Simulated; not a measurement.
ZnS with Mn replacing Zn, one structure, two calculations

Cell: a supercell of ZnS (zinc blende type, F-43m) built from an entry of the Crystallography Open Database (COD), with the ions relaxed around the defect (PBE).

```
Mn Zn S
1.0
     0.00000    8.10600    8.10600
     8.10600    0.00000    8.10600
     8.10600    8.10600    0.00000
Mn Zn S
1 26 27
Cartesian
  1.3510 1.3510 1.3510
  4.0664 4.0664 1.3709
  6.7416 6.7416 1.3709
  4.0664 1.3709 4.0664
  6.7523 4.0557 4.0557
  9.4371 6.7416 4.0664
  6.7416 1.3709 6.7416
  9.4371 4.0664 6.7416
  12.1530 6.7610 6.7610
  1.3709 4.0664 4.0664
  4.0557 6.7523 4.0557
  6.7416 9.4371 4.0664
  4.0557 4.0557 6.7523
  6.7523 6.7523 6.7523
  9.4570 9.4570 6.7631
  6.7416 4.0664 9.4371
  9.4570 6.7631 9.4570
  12.1509 9.4570 9.4570
  1.3709 6.7416 6.7416
  4.0664 9.4371 6.7416
  6.7610 12.1530 6.7610
  4.0664 6.7416 9.4371
  6.7631 9.4570 9.4570
  9.4570 12.1509 9.4570
  6.7610 6.7610 12.1530
  9.4570 9.4570 12.1509
  12.1530 12.1530 12.1530
  0.0062 0.0062 0.0062
  2.6958 2.6958 0.0062
  5.4040 5.4040 -0.0030
  2.6958 0.0062 2.6958
  5.4055 2.7004 2.7004
  8.1076 5.4025 2.7004
  5.4040 -0.0030 5.4040
  8.1076 2.7004 5.4025
  10.8110 5.4040 5.4040
  0.0062 2.6958 2.6958
  2.7004 5.4055 2.7004
  5.4025 8.1076 2.7004
  2.7004 2.7004 5.4055
  5.4040 5.4040 5.4040
  8.1076 8.1076 5.4055
  5.4025 2.7004 8.1076
  8.1076 5.4055 8.1076
  10.8078 8.1062 8.1062
  -0.0030 5.4040 5.4040
  2.7004 8.1076 5.4025
  5.4040 10.8110 5.4040
  2.7004 5.4025 8.1076
  5.4055 8.1076 8.1076
  8.1062 10.8078 8.1062
  5.4040 5.4040 10.8110
  8.1062 8.1062 10.8078
  10.8078 10.8078 10.8078
```

Atom numbers follow the list; atoms alike are taken as one site, whose name carries the number of the first.

First run. All values are calculated (DFT, PBE, plane waves and PAW, scalar-relativistic, collinear spin, 420 eV cutoff, Γ-centred 2×2×2 k-points, Fermi–Dirac smearing 0.01 eV, cell charge +1), not measured. Start moments as typed (μB): 4 on each Mn, none on the rest.

| site | atom | V_zz (10²¹ V/m²) | η | m (μB) |
| --- | --- | --- | --- | --- |
| Mn | 1 | 0.00 | – | 3.61 |
| Zn2 | 2 | 1.62 | 0.33 | 0.00 |
| Zn5 | 5 | -0.28 | 0.00 | 0.00 |
| Zn9 | 9 | -0.48 | 0.00 | 0.00 |
| Zn15 | 15 | 0.27 | 0.98 | 0.00 |
| S28 | 28 | -0.29 | 0.00 | 0.00 |
| S30 | 30 | 0.99 | 0.41 | -0.01 |
| S32 | 32 | -0.38 | 0.60 | -0.01 |
| S45 | 45 | 0.091 | 0.00 | 0.00 |

Second run. The same atoms and settings, except that a Hubbard term is added (U = 3.9 eV on Mn d).

Task: Given the first result, estimate the second.

Result: 

| site | atom | V_zz | η | change of V_zz | m (μB) |
| --- | --- | --- | --- | --- | --- |
| Mn | 1 | 0.00 | – | 0.00 | 4.09 |
| Zn2 | 2 | 1.08 | 0.28 | -0.54 | 0.00 |
| Zn5 | 5 | -0.19 | 0.00 | +0.09 | 0.00 |
| Zn9 | 9 | -0.35 | 0.00 | +0.13 | 0.00 |
| Zn15 | 15 | 0.23 | 0.96 | -0.04 | 0.00 |
| S28 | 28 | -2.13 | 0.00 | -1.84 | -0.03 |
| S30 | 30 | 0.36 | 0.81 | -0.63 | -0.01 |
| S32 | 32 | -0.17 | 0.97 | +0.21 | -0.01 |
| S45 | 45 | 0.054 | 0.00 | -0.04 | 0.00 |

The largest change of V_zz is on S28, from -0.29 to -2.13. Where |V_zz| stays above 0.1, η moves most on S30, from 0.41 to 0.81. Other sites without a gradient aren't listed. The absolute magnetisation of the cell goes from 4.7 to 5.2 μB.

The defect repeats with the cell of 54 atoms, so it feels its images: sites between two images don't show the values beside a lone defect, and zeros or small values of η there can come from the images' arrangement. The relaxation keeps the site symmetry -43m of the start, so the impurity can't leave its site; a distortion that would localise the partly filled state isn't explored. A uniform background compensates the cell's charge. The defect cell has no gap above 0.1 eV on its mesh, so the values can hang on the smearing and the k-mesh.

Cost: of two timed runs behind this (inputs of 54 atoms), the shorter needed 2.3 min of wall time and the longer 4.4 min, on 4 threads of Arm Neoverse V1. Launch command: `dft run input.yaml --threads 4 --pin off --max-ram 10240MiB --backend cpu --events-out ev --progress --plain --runs-dir out`. The hosts were shared with other jobs. The program was a development build.
